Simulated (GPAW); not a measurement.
# Nb2SnC (P6_3/mmc) in GPAW: band structure with PBEsol

Aim: the band structure of Nb2SnC with PBEsol.

Program: GPAW 26.7.0. These are calculated values, not measurements. Logs are shortened: lines on timing, memory, paths and dates and some standing lists are left out, and cuts for length are marked. The log counts tension as positive stress, the text compression.

## Step 1: Starting point

It takes space group P6_3/mmc (No. 194, hexagonal). Conventional cell: a = 3.283 Å, b = 3.283 Å, c = 13.769 Å, α = 90.00°, β = 90.00°, γ = 120.00°. Sn (site symmetry -6m2) has 6 Nb at 2.98 Å and 6 Sn at 3.28 Å as nearest neighbours. Nb (site symmetry 3m) has 3 C at 2.22 Å as nearest neighbours. C (site symmetry -3m) is surrounded by 6 Nb at 2.22 Å.

The cell comes from a database or a generator and needn't be the stable form of this composition.

## Step 2: Band structure, PBEsol

The input, run.py:

```python
from ase import Atoms
from ase.dft.bandgap import bandgap
from ase.io import write
from ase.units import GPa
from gpaw import GPAW, PW, setup_paths

setup_paths.insert(0, '.')

atoms = Atoms(['Sn', 'Sn', 'Nb', 'Nb', 'Nb', 'Nb', 'C', 'C'],
              cell=[[3.2832070688, 0.0, 0.0],
                    [-1.6416035344, 2.8433407275, 0.0],
                    [0.0, 0.0, 13.76861158]],
              scaled_positions=[[0.6666666667, 0.3333333333, 0.25],
                                [0.3333333333, 0.6666666667, 0.75],
                                [0.6666666667, 0.3333333333, 0.91668429],
                                [0.6666666667, 0.3333333333, 0.58331571],
                                [0.3333333333, 0.6666666667, 0.41668429],
                                [0.3333333333, 0.6666666667, 0.08331571],
                                [0.0, 0.0, 0.5],
                                [0.0, 0.0, 0.0]],
              pbc=True)

calc = GPAW(mode=PW(800),
            xc='PBEsol',
            kpts={'size': (6, 6, 2), 'gamma': True},
            occupations={'name': 'fermi-dirac', 'width': 0.05},
            nbands=73,
            convergence={'density': 1e-05, 'energy': 1e-05},
            maxiter=150,
            txt='gpaw.txt')
atoms.calc = calc
energy = atoms.get_potential_energy()
forces = atoms.get_forces()
stress = atoms.get_stress()
calc.write('gs.gpw')
write('result.traj', atoms)
print(f'Energy: {energy:.6f} eV')
print('Forces (eV/A):')
print(forces.round(4))
print('Stress (GPa):', (stress / GPa).round(3))
print('Fermi level:', round(calc.get_fermi_level(), 4), 'eV')
print(f'Gap: {bandgap(calc)[0]:.4f} eV, direct: {bandgap(calc, direct=True)[0]:.4f} eV')

path = atoms.cell.bandpath('GMKGALHA,LM,KH', npoints=60, eps=1e-4)
bs_calc = calc.fixed_density(kpts=path, symmetry='off', nbands=103,
                             convergence={'bands': 'CBM+6.0', 'eigenstates': 1e-6}, txt='bands.txt')
bs = bs_calc.band_structure()
bs.write('bs.json')
print(f'Gap on the path: {bandgap(bs_calc)[0]:.4f} eV')
```

Potentials or basis: PAW data sets generated in the run's folder for this functional, pw.

The run is started by

```sh
> gpaw-setup -f PBEsol C Nb Sn
> OMP_NUM_THREADS=1 python run.py
```

gpaw.txt:

```text
__  _  _
 | _ |_)|_||  |
 |__||  | ||/\| - 26.7.0

Input parameters:
  mode=PW(ecut=800.0),
  convergence={'density': 1e-05, 'energy': 1e-05},
  kpts=MonkhorstPack(size=(6, 6, 2), gamma=True),
  maxiter=150,
  nbands=73,
  occupations=Occupations(name='fermi-dirac', width=0.05),
  xc=XC(name='PBEsol')

Diagonalizing LCAO Hamiltonian
Converting LCAO to pw mode

            Nb

         Sn

            Nb

       C Nb

            Sn

         Nb

       C

Atoms  # Å, Bohr magnetons
|   | symbol |         x |        y |         z |    initial magnetic moments |
|---|--------|-----------|----------|-----------|-----------------------------|
| 0 |     Sn |  1.641604 | 0.947780 |  3.442153 | ( 0.0000,  0.0000,  0.0000) |
| 1 |     Sn | -0.000000 | 1.895560 | 10.326459 | ( 0.0000,  0.0000,  0.0000) |
| 2 |     Nb |  1.641604 | 0.947780 | 12.621470 | ( 0.0000,  0.0000,  0.0000) |
| 3 |     Nb |  1.641604 | 0.947780 |  8.031447 | ( 0.0000,  0.0000,  0.0000) |
| 4 |     Nb | -0.000000 | 1.895560 |  5.737164 | ( 0.0000,  0.0000,  0.0000) |
| 5 |     Nb | -0.000000 | 1.895560 |  1.147142 | ( 0.0000,  0.0000,  0.0000) |
| 6 |      C |  0.000000 | 0.000000 |  6.884306 | ( 0.0000,  0.0000,  0.0000) |
| 7 |      C |  0.000000 | 0.000000 |  0.000000 | ( 0.0000,  0.0000,  0.0000) |

Unit cell  # Å
| periodic |         x |        y |         z |   lengths |     angles |
|----------|-----------|----------|-----------|-----------|------------|
|      yes |  3.283207 | 0.000000 |  0.000000 |  3.283207 |  90.000000 |
|      yes | -1.641604 | 2.843341 |  0.000000 |  3.283207 |  90.000000 |
|      yes |  0.000000 | 0.000000 | 13.768612 | 13.768612 | 120.000000 |

Number of symmetries: 12
Symmetry operations  # r_c * U_cc + t_c -> r_c
|    | kind |            matrix            |
|----|------|------------------------------|
|  0 |  σ   |  1, 1, 0,  0,-1, 0,  0, 0, 1 |
|  1 |  S6  |  1, 1, 0, -1, 0, 0,  0, 0,-1 |
|  2 |  E   |  1, 0, 0,  0, 1, 0,  0, 0, 1 |
|  3 |  C2  |  1, 0, 0, -1,-1, 0,  0, 0,-1 |
|  4 |  C2  |  0, 1, 0,  1, 0, 0,  0, 0,-1 |
|  5 |  C3  |  0, 1, 0, -1,-1, 0,  0, 0, 1 |
|  6 |  S6  |  0,-1, 0,  1, 1, 0,  0, 0,-1 |
|  7 |  σ   |  0,-1, 0, -1, 0, 0,  0, 0, 1 |
|  8 |  σ   | -1, 0, 0,  1, 1, 0,  0, 0, 1 |
|  9 |  i   | -1, 0, 0,  0,-1, 0,  0, 0,-1 |
| 10 |  C3  | -1,-1, 0,  1, 0, 0,  0, 0, 1 |
| 11 |  C2  | -1,-1, 0,  0, 1, 0,  0, 0,-1 |

BZ-sampling:
  Number of BZ points: 72
  Number of IBZ points: 14

  Monkhorst-Pack size: [6, 6, 2]
  Monkhorst-Pack shift: [0.08333333333333333, 0.08333333333333333, 0.25]

K-points  # in reciprocal-cell coordinates
|     |                                coordinates |     weight |
|-----|--------------------------------------------|------------|
|   0 | (  0.00000000,   0.00000000,   0.00000000) | 0.01388889 |
|   1 | (  0.00000000,   0.00000000,   0.50000000) | 0.01388889 |
|   2 | (  0.16666667,   0.00000000,   0.00000000) | 0.08333333 |
|   3 | (  0.16666667,   0.00000000,   0.50000000) | 0.08333333 |
|   4 | (  0.33333333,  -0.16666667,   0.00000000) | 0.08333333 |
|   5 | (  0.33333333,  -0.16666667,   0.50000000) | 0.08333333 |
|   6 | (  0.33333333,   0.00000000,   0.00000000) | 0.08333333 |
|   7 | (  0.33333333,   0.00000000,   0.50000000) | 0.08333333 |
|   8 | (  0.33333333,   0.33333333,   0.00000000) | 0.02777778 |
|   9 | (  0.33333333,   0.33333333,   0.50000000) | 0.02777778 |
| ... |                                            |            |
|  13 | (  0.50000000,   0.50000000,   0.50000000) | 0.04166667 |

Plane wave coefficients: 6634
Cutoff: 800.0 eV

Spin-components: 1 (collinear spins)
Bands:           73
Projectors:      46
Spin-degeneracy: 2
Datatype:        complex128

Parallelization:
  kpt:    1
  domain: 1
  band:   1

Density:
  Valence electrons: 88.0
  Components: 1
  Grid points: [24 24 90]
  Charge: 0.0  # |e|

Potential:
  Grid points: [24 24 90]

species:
  Sn:
    name:    Tin
    Z:       50.0
    valence: 14
    core:    36
    charge:  0.0  # [|e|]
    compensation charges:
      type: gauss
      rc: 0.38  # [Å]
      lmax: 2
    cutoffs:
      filter: 2.23  # [Å]
      core: 2.35  # [Å]
    projectors
    | kind |    occ | energy [eV] | rcut [Å] |
    |------|--------|-------------|----------|
    |   5s |  2.000 |     -10.584 |    1.201 |
    |   5p |  2.000 |      -3.711 |    1.270 |
    |   4d | 10.000 |     -25.798 |    1.185 |
    |    s |        |      16.628 |    1.201 |
    |    p |        |      23.501 |    1.270 |
    |    d |        |       1.413 |    1.185 |

    Using partial waves for Sn as LCAO basis

  Nb:
    name:    Niobium
    Z:       41.0
    valence: 13
    core:    28
    charge:  0.0  # [|e|]
    compensation charges:
      type: gauss
      rc: 0.40  # [Å]
      lmax: 2
    cutoffs:
      filter: 2.35  # [Å]
      core: 1.51  # [Å]
    projectors
    | kind |    occ | energy [eV] | rcut [Å] |
    |------|--------|-------------|----------|
    |   4s |  2.000 |     -58.318 |    1.323 |
    |   5s |  1.000 |      -4.011 |    1.323 |
    |   4p |  6.000 |     -34.497 |    1.323 |
    |   5p |  0.000 |      -1.086 |    1.323 |
    |   4d |  4.000 |      -3.056 |    1.244 |
    |    d |        |      24.155 |    1.244 |

    Using partial waves for Nb as LCAO basis

  C:
    name:    Carbon
    Z:       6.0
    valence: 4
    core:    2
    charge:  0.0  # [|e|]
    compensation charges:
      type: gauss
      rc: 0.20  # [Å]
      lmax: 2
    cutoffs:
      filter: 1.14  # [Å]
      core: 1.14  # [Å]
    projectors
    | kind |    occ | energy [eV] | rcut [Å] |
    |------|--------|-------------|----------|
    |   2s |  2.000 |     -13.648 |    0.635 |
    |   2p |  2.000 |      -5.232 |    0.635 |
    |    s |        |      13.563 |    0.635 |
    |    p |        |      21.979 |    0.635 |
    |    d |        |       0.000 |    0.635 |

    Using partial waves for C as LCAO basis

Reference energy: -753312.178614  # eV

eigensolver:
  PPCG
  Converge bands: occupied
  niter=2

density mixing:
  MSR1-Mixer
  Pratt-step length: 0.05
  Maximum mixing coefficient: 0.75
  Old densities: 10
  SVD Regularization: 0.005
  Good broyden scale: 1.0
  Trust region scale: 1.0
  Backstep threshold: 4.0
  History deletion threshold: 6.0
  Fourier metric: weight=20.0, sigma=0.015

occupation numbers:
  Fermi-Dirac:
    width: 0.0500  # eV

poisson solver:
  ecut: 6400.0  # eV

xc functional:
  name: PBEsol with 2 nearest neighbor stencil

convergence criteria:
- Maximum integral of absolute [dens]ity change: 1e-05 electrons / valence electron
- Maximum [total energy] change in last 3 cyles: 1e-05 eV / valence electron
- Maximum integral of absolute [eigenst]ate change: 4e-08 eV^2 / valence electron
maximum number of iterations: 150

SCF iterations
|iter     | |      energy | eigst |  dens |
|---------|-|-------------|-------|-------|
|iter:   1| |  -86.030230 | +0.35 |       |
|iter:   2| |  -83.299900 | -1.58 | -0.99 |
|iter:   3| |  -77.031389 | -0.65 | -1.04 |
|iter:   4| |  -77.921234 | -1.78 | -1.62 |
|iter:   5| |  -79.013726 | -2.06 | -1.41 |
|iter:   6| |  -76.778678 | -2.25 | -1.30 |
|iter:   7| |  -76.755882 | -2.96 | -1.99 |
|iter:   8| |  -76.753359 | -3.97 | -2.48 |
|iter:   9| |  -76.753364 | -4.97 | -3.14 |
|iter:  10| |  -76.753379c| -5.99 | -3.73 |
|iter:  11| |  -76.753381c| -6.64 | -4.17 |
|iter:  12| |  -76.753381c| -7.25 | -4.52 |
|iter:  13| |  -76.753382c| -7.52c| -5.02c|

Converged in 13 steps
Energy contributions relative to reference atoms: (reference = -753312.178614)

Energy contributions:
  Kinetic:           8.196351
  Coulomb:         -28.937923
  Zero:             -0.383618
  External:          0.000000
  Xc:              -55.612106
  Entropy:          -0.032169
  Spinorbit:         0.000000
  ----------------------------
  Free energy:     -76.769466
  Extrapolated:    -76.753382

dipole moment: (-6.528705, -11.308049, -27.379069)  # |e|*Ang

Fermi level: 11.132
Eigenvalues  # (at kpt = [0.000, 0.000, 0.000])
| band index |      eig [eV] | occ [0-2] |
|------------|---------------|-----------|
|          0 |       -44.172 |     2.000 |
|        ... |               |           |
|         36 |         7.468 |     2.000 |
|         37 |         8.223 |     2.000 |
|         38 |        10.252 |     2.000 |
|         39 |        10.252 |     2.000 |
|         40 |        10.271 |     2.000 |
|         41 |        10.271 |     2.000 |
[... 8 lines left out ...]
|         50 |        13.066 |     0.000 |
|         51 |        13.066 |     0.000 |
|        ... |               |           |
|         72 |        24.721 |     0.000 |

No gap
No difference between direct/indirect transitions

Forces  # eV/Ang
|        x |        y |        z |
|----------|----------|----------|
|  0.00000 |  0.00000 | -0.00040 |  # Sn   0
|  0.00000 | -0.00000 |  0.00040 |  # Sn   1
|  0.00000 | -0.00000 |  0.43464 |  # Nb   2
|  0.00000 | -0.00000 | -0.43499 |  # Nb   3
| -0.00000 |  0.00000 |  0.43499 |  # Nb   4
| -0.00000 |  0.00000 | -0.43464 |  # Nb   5
|  0.00000 |  0.00000 |  0.00000 |  # C    6
|  0.00000 |  0.00000 |  0.00000 |  # C    7

Stress tensor  # eV/Ang^3
|         x |         y |        z |
|-----------|-----------|----------|
|  0.049981 | -0.000000 | 0.000000 |
| -0.000000 |  0.049981 | 0.000000 |
|  0.000000 |  0.000000 | 0.037979 |

# Writing to gs.gpw (mode='')
```

Wall time 11 min (1 thread of Arm Neoverse V2, shared host); peak memory 1.3 GiB.

What came out:

- Free energy: -76.7695 eV
- Pressure: -7.4 GPa
- Largest force: 0.435 eV/Å
- Band gap along the path: none (metal or under the smearing width)

Forces on the atoms (eV/Å):
```
Sn   0.000  0.000  0.000
Sn   0.000  0.000  0.000
Nb   0.000  0.000  0.435
Nb   0.000  0.000 -0.435
Nb   0.000  0.000  0.435
Nb   0.000  0.000 -0.435
C    0.000  0.000  0.000
C    0.000  0.000  0.000
```

Levels at the corners of the path, in eV from the Fermi level:
```csv
point,band 41,band 42,band 43,band 44,band 45,band 46,band 47,band 48
Γ,-0.86,-0.86,-0.64,-0.40,0.44,0.44,0.71,0.71
M,-2.58,-2.52,0.46,0.79,1.29,1.30,1.63,1.79
K,-2.80,-2.80,-1.72,-0.15,-0.15,-0.03,0.74,0.74
Γ,-0.86,-0.86,-0.64,-0.40,0.44,0.44,0.71,0.71
A,-0.87,-0.87,-0.51,-0.51,0.57,0.57,0.57,0.57
L,-2.55,-2.55,0.77,0.77,1.06,1.06,1.76,1.76
H,-2.58,-2.58,-1.02,-1.02,-0.28,-0.28,1.10,1.10
A,-0.87,-0.87,-0.51,-0.51,0.57,0.57,0.57,0.57
L,-2.55,-2.55,0.77,0.77,1.06,1.06,1.76,1.76
M,-2.58,-2.52,0.46,0.79,1.29,1.30,1.63,1.79
K,-2.80,-2.80,-1.72,-0.15,-0.15,-0.03,0.74,0.74
H,-2.58,-2.58,-1.02,-1.02,-0.28,-0.28,1.10,1.10
```

Caveat: the k mesh is coarse (spacing up to 0.37 Å⁻¹), so the values aren't converged; spin-orbit coupling is left out, which moves the levels of the heavy elements.

## Step 3: The reference run

An earlier run on the cell as given: functional PBEsol; potentials or basis PAW data sets generated in the run's folder for this functional; cutoff 800 eV; basis pw; k mesh 9 × 9 × 2; occupations fermi-dirac, width 0.05 eV; no spin polarisation.

* Pressure: -7.4 GPa
* Largest force: 0.602 eV/Å
* Band gap on the k mesh: none (metal or under the smearing width)
